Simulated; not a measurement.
## A run on BeH2O2

```yaml
crystal:
  lattice:
    - [4.5336, 0.0, 0.0]
    - [0.0, 4.6255, 0.0]
    - [0.0, 0.0, 7.0384]
  atoms:
    - { symbol: Be, position: [0.0302, 0.7077, 0.6261] }
    - { symbol: Be, position: [0.4698, 0.2923, 0.1261] }
    - { symbol: Be, position: [0.5302, 0.7923, 0.3739] }
    - { symbol: Be, position: [0.9698, 0.2077, 0.8739] }
    - { symbol: H, position: [0.267, 0.096, 0.5983] }
    - { symbol: H, position: [0.233, 0.904, 0.0983] }
    - { symbol: H, position: [0.767, 0.404, 0.4017] }
    - { symbol: H, position: [0.733, 0.596, 0.9017] }
    - { symbol: H, position: [0.352, 0.434, 0.778] }
    - { symbol: H, position: [0.148, 0.566, 0.278] }
    - { symbol: H, position: [0.852, 0.066, 0.222] }
    - { symbol: H, position: [0.648, 0.934, 0.722] }
    - { symbol: O, position: [0.193, 0.104, 0.0413] }
    - { symbol: O, position: [0.307, 0.896, 0.5413] }
    - { symbol: O, position: [0.693, 0.396, 0.9587] }
    - { symbol: O, position: [0.807, 0.604, 0.4587] }
    - { symbol: O, position: [0.152, 0.424, 0.7294] }
    - { symbol: O, position: [0.348, 0.576, 0.2294] }
    - { symbol: O, position: [0.652, 0.076, 0.2706] }
    - { symbol: O, position: [0.848, 0.924, 0.7706] }
kpoints:
  mp_grid: { grid: [5, 5, 3] }
scf:
  occupations: { method: fermi_dirac, width: 0.02 }
  max_iter: 5
hamiltonian:
  xc: pbe
  pseudopotentials: { kind: paw }
output:
  forces: true
  stress: true
  populations: true
  efg:
    quadrupole_moments_barn: { Be: 0.05288, H: 0.00285783, O: -0.02558 }
    contact_densities: true
```

```sh
dft run input.yaml --threads 1 --pin off --max-ram 2560MiB --backend cpu --events-out ev --progress --plain --runs-dir out
```

(1) Does this calculation finish, and if not, why?

## Answers

(1) No converged result was reached. The input holds a cap of too few SCF iterations. The program says:

```
Error: did not converge after 5 iterations: dr2 = 1.61e-6 (threshold 1.00e-7), under the density mixer `msr1`, which `scf.mixing.algorithm: auto` chose by the deck's other keys (type `scf.mixing.algorithm: msr1` to keep it); raise `scf.max_iter`, which need not help a stalled SCF, or adjust the mixing (`scf.mixing`) or, under a smearing, its width (`scf.occupations.width`, in either direction: another width is another result) …
```

```
SCF iter   1: F=—  HF=-5051.450999 eV  |F-HF|=—  |Δ(HF+E_count)|=         —  Δρ=2.43e-3  dr2=3.86e-3  ethr=1.77e-3  ⟨swp⟩=6.2  Hψ=4392  notcnv=0  defer=122
preconditioner: auto → Resta (q_TF=auto, 2.374 Å⁻¹)  ε∞=2.8  [insulator: Δε(μ)=5.288 eV  Ē_g=18.399 eV  σ=0.020 eV  W_gap=1.00  n_scr=36 (ndim 8)  ℏωp=24.5 eV  f_vac=0.077  D(μ)=0.00/eV (n_scr^D=0)  ε∞_Penn≈2.8]
SCF iter   2: F=—  HF=-5051.447110 eV  |F-HF|=—  |Δ(HF+E_count)|=   3.89e-3  Δρ=1.30e-3  dr2=1.08e-3  ethr=6.04e-6  ⟨swp⟩=2.1  Hψ=1768  notcnv=0  defer=252
SCF iter   3: F=—  HF=-5051.445969 eV  |F-HF|=—  |Δ(HF+E_count)|=   1.14e-3  Δρ=4.90e-4  dr2=2.72e-4  ethr=1.69e-6  ⟨swp⟩=10.2  Hψ=6145  notcnv=0
SCF iter   4: F=—  HF=-5051.445978 eV  |F-HF|=—  |Δ(HF+E_count)|=   9.60e-6  Δρ=1.11e-4  dr2=1.57e-5  ethr=4.25e-7  ⟨swp⟩=4.4  Hψ=4281  notcnv=0
SCF iter   5: F=—  HF=-5051.445839 eV  |F-HF|=—  |Δ(HF+E_count)|=   1.39e-4  Δρ=3.25e-5  dr2=1.61e-6  ethr=2.46e-8  ⟨swp⟩=3.2  Hψ=3231  notcnv=0
```

Against a sound input the change was `scf.max_iter`: not typed → 5.

With the sound settings the run converges and gives V_zz (10²¹ V/m²) Be -0.079 (η 0.88), H5 2.50 (η 0.08), H9 4.01 (η 0.05), O13 11.54 (η 0.47), O17 10.69 (η 0.48); a site carries the number of its first atom in the input. At this cell the principal stresses reach 5 GPa in size with PBE, which can matter for small gradients. The largest force is 1.8 eV/Å, so the atoms aren't at the calculated equilibrium and relaxing them would move these values.

Timing: of two timed runs behind this (inputs of 20 atoms; 1 unconverged or failed), the shorter lasted 16 s of wall time and the longer 22 s, on one thread of Arm Neoverse V1. The hosts were shared with other jobs. The program was a development build.
